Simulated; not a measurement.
**Substitutions in SbPt**

Method: DFT PBEsol, scalar-relativistic, plane waves, PAW. Settings: 420 eV cutoff, 12×12×8 k-mesh, Gaussian smearing of 0.10 eV, no spin polarisation.

Reference structure (relaxed):

```
Sb Pt
1.0
     4.17078    0.00000    0.00000
    -2.08539    3.61200    0.00000
     0.00000    0.00000    5.46849
Sb Pt
2 2
Cartesian
  0.0000 2.4080 1.3671
  2.0854 1.2040 4.1014
  0.0000 0.0000 0.0000
  0.0000 0.0000 2.7342
```

Each substitution replaces an element on all its sites; cell and atoms are then relaxed within the symmetry of the start. The crystals needn't be the stable forms of their compositions. Lengths are those of the primitive cell. Mesh and smearing follow each crystal's size and gap, and all runs are without spin polarisation.

Energies of formation count from the elements' standard states in the same functional (gases as molecules, bromine and mercury as crystals, carbon as graphite, phosphorus as black phosphorus), at zero temperature and without zero-point motion.

Spin-orbit coupling is left out, which matters for the bands and energies of heavy elements.

| formula | V (Å³/atom) | a (Å) | b (Å) | c (Å) | gap (eV) | space group | ΔH_f (eV/atom) |
| --- | --- | --- | --- | --- | --- | --- | --- |
| SbPt | 20.60 | 4.171 | 4.171 | 5.468 | metal | P6_3/mmc (194) | -0.412 |

Problem. One substitution gave 22.61 Å³/atom, a metal and a formation energy of -0.265 eV/atom. Which?
A. Sb→Sn
B. Pt→Pd
C. Pt→Au, Sb→Sn
D. Sb→Bi

Solution. D. BiPt.

Cost: 11 of the runs behind this needed 0.79 to 81 s of wall time each (median 24 s), on 1 to 4 threads of Arm Neoverse V1 or Arm Neoverse V2 (where recorded). Launch command of the longest: `dft run input.yaml --threads 1 --pin off --max-ram 2560MiB --backend cpu --events-out ev --progress --plain --runs-dir out`. Some hosts were shared with other jobs. The program was a development build.
